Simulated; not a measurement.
**Ge: the effect of target pressure**

Crystal: Ge.

```
Ge
1.0
     1.39715   -2.60052    0.00000
     1.39715    2.60052    0.00000
     0.00000    0.00000    2.69823
Ge
1
Direct
  0.50000 0.50000 0.00000
```

This isn't the form of Ge at room conditions, which is diamond.

Alike in all runs:

- Program: an electronic-structure code
- Task: relaxation of cell and atoms
- Functional: PBEsol
- Potentials or basis: built-in PAW
- Cutoff: 420 eV (not typed: the program's choice for these potentials)
- k mesh: 11 × 11 × 10
- Occupations: fermi-dirac, width 0.05 eV
- Spin: no spin polarisation

Each run relaxes the cell or the atoms first.

| target pressure | relaxed volume (Å³/atom) |
| --- | --- |
| 0 GPa | 18.40 |
| 2 GPa | 17.94 |
| 5 GPa | 17.37 |
| 10 GPa | ? |
| 20 GPa | 15.47 |
| 30 GPa | 14.60 |

**Question.** What does the run with target pressure 10 GPa give?

**Answer.** Relaxed volume 16.60 Å³/atom.

Worked out: In Murnaghan's law V^(-B') rises as a straight line in P. The other rows fit best with B' = 3.9, V0 = 18.38 Å³/atom and B0 = 81 GPa, which gives 16.61 Å³/atom at 10 GPa, against the run's 16.60.

Caveats: the plane-wave basis is chosen anew once the cell has moved, so the energies of steps on either side of that aren't comparable; the PAW data sets come from PBE, with cores solved anew for the run's functional, which leaves a small shift of forces and pressure; the volume moved by over 15 % (some runs).

Cost: 6 timed runs behind this (PBEsol cell relaxation) needed 12 to 17 s of wall time each (median 12 s), on 2 threads of Arm Neoverse V1. Launch command: `dft run input.yaml --threads 2 --pin off --max-ram 5632MiB --backend cpu --events-out ev --progress --plain --runs-dir out`. The hosts were shared, so the times are rough. The program was a development build.
